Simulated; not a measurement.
## Run times of several calculations on ZrO2

Cell: 12 atoms, space group P2_1/c, a = 5.149 Å, b = 5.202 Å, c = 5.323 Å, α = 90.00°, β = 99.16°, γ = 90.00°.

All runs are DFT with the program on 1 thread of Intel Xeon Platinum 8259CL CPU @ 2.50GHz (Skylake/Cascade Lake) (x86_64; 8 cores open to the job, memory cap 3.0 GiB, no GPU), a shared host.

(1) Rank the runs by wall time, shortest first.
A. single point, PBE, gradients read without the response of the cores, 420 eV, 5×5×5 k-points, smearing 0.02 eV
B. single point at relaxed positions, r2SCAN, gradients read without the response of the cores, 500 eV, 5×5×5 k-points, smearing 0.02 eV
C. relaxation of the ions, PBE, gradients read without the response of the cores, 420 eV, 5×5×5 k-points, smearing 0.02 eV

Results:

(1) A (24 s, 0.58 GiB), B (49 s, 0.89 GiB), C (95 s, 0.61 GiB).
